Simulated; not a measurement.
**Random displacements in GaN**

Method: DFT r2SCAN, scalar-relativistic, plane waves, PAW. Cutoff 500 eV, Γ-centred 12×12×6 k-points, Gaussian smearing of 0.05 eV. No spin polarisation. Energies are free energies at this smearing, counted from the undisturbed cell; pressure is positive in compression.

The undisturbed cell (as given, not relaxed at this level):

```
CELL_PARAMETERS angstrom
3.18000 0.00000 0.00000
-1.59000 2.75396 0.00000
0.00000 0.00000 5.16600
ATOMIC_POSITIONS crystal
Ga 0.33333 0.66667 0.00000
Ga 0.66667 0.33333 0.50000
N 0.33333 0.66667 0.37500
N 0.66667 0.33333 0.87500
```

The atoms are displaced (Å, in the unstrained cell):

| atom | ux | uy | uz |
| --- | --- | --- | --- |
| Ga1 | -0.360 | 0.268 | 0.147 |
| Ga2 | 0.095 | 0.204 | -0.132 |
| N3 | 0.048 | -0.688 | 0.070 |
| N4 | 0.217 | 0.216 | -0.085 |

Strain (Voigt, engineering shear): (-0.0132, -0.0147, 0.0021, 0.0556, -0.0389, -0.0035).

Problem. What are the energy change, the stress and the forces?

Solution. ΔE = 1145.6 meV/atom; stress (xx, yy, zz, yz, xz, xy; compression positive) (89.23, 10.21, 15.43, 17.93, 7.33, 14.46) GPa; gap on the mesh 1.04 eV.
```csv
atom,Fx (eV/Å),Fy,Fz
Ga1,5.25,3.64,0.65
Ga2,-2.67,-0.17,6.52
N3,2.37,1.11,-5.65
N4,-4.94,-4.57,-1.52
```

Cost: 1 run of about 0.82 core-minutes, on Intel Xeon 6975P-C (Granite Rapids) (shared hosts).